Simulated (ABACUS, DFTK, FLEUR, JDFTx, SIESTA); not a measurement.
**PBEsol equilibrium volume of 12 crystals in 5 set-ups**

The same calculation (PBEsol, Γ-centred k mesh with a spacing near 0.25 Å⁻¹, Fermi-Dirac smearing of 0.05 eV, no spin-orbit coupling) was run on each cell with:

- A: JDFTx, PseudoDojo-SR-PBEsol-0.4.1-standard with smoothed tails, cutoffs 490 to 1197 eV
- B: SIESTA, PseudoDojo 0.4 standard (PBEsol files), converted to PSML, in atomic orbitals (DZP)
- C: FLEUR, all-electron
- D: DFTK, dojo.nc.sr.pbesol.v0_4_1.standard.upf (PBEsol), cutoffs 653 to 1197 eV
- E: ABACUS, PseudoDojo NC SR 0.4.1 PBEsol standard, cutoffs 490 to 1211 eV

Volumes are energy minima over scaled cells at fixed shape and fractions. Not every cell is the stable form of its formula. Spin polarisation and spin-orbit coupling are off unless named.

| crystal | A (Å³/atom) | B (Å³/atom) | C (Å³/atom) | D (Å³/atom) | E (Å³/atom) |
| --- | --- | --- | --- | --- | --- |
| BN (F-43m) | 5.869 | 5.923 | 5.861 | 5.869 | 5.869 |
| LiF (Fm-3m) | 8.009 | 8.074 | 8.017 | 8.009 | 8.009 |
| SiC (F-43m) | 10.343 | 10.478 | 10.335 | 10.343 | 10.343 |
| GaN (F-43m) | 11.389 | 11.522 | 11.374 | 11.389 | 11.388 |
| NaF (Fm-3m) | 12.390 | 12.298 | 12.400 | 12.391 | 12.389 |
| CaO (Fm-3m) | 13.509 | 13.602 | 13.539 | 13.509 | 13.509 |
| Al (Fm-3m) | 16.180 | 16.222 | 16.206 | 16.177 | 16.178 |
| Si (Fd-3m) | 20.029 | 20.330 | 20.044 | 20.028 | 20.028 |
| GaP (F-43m) | 20.122 | 20.266 | 20.104 | 20.122 | 20.121 |
| NaCl (Fm-3m) | 21.996 | 22.105 | 21.982 | 21.995 | 21.999 |
| GaAs (F-43m) | 22.678 | 22.859 | 22.651 | 22.678 | 22.677 |
| TlI (Pm-3m) | 35.411 | 35.655 | 35.430 | 35.409 | 35.416 |

Against the all-electron result, the mean absolute deviation is A 0.11, B 0.85, D 0.11, E 0.11 %. The largest single deviation is +1.43 %, for Si in B. The figures use the values as printed. The all-electron reference has errors of its own basis, so a deviation may be partly its. Meshes of this size aren't converged for metals, which the comparison doesn't need. The functional is the same throughout, so these differences measure potentials, basis sets and numerical settings.

Wall time of the runs, where recorded: PBEsol equation of state in SIESTA (12 runs), 2.3 to 13 min each on one thread. They ran on various AMD EPYC, Arm Neoverse and Intel Xeon processors. Each time covers all that its run computed. The hosts were shared, so the times are rough.
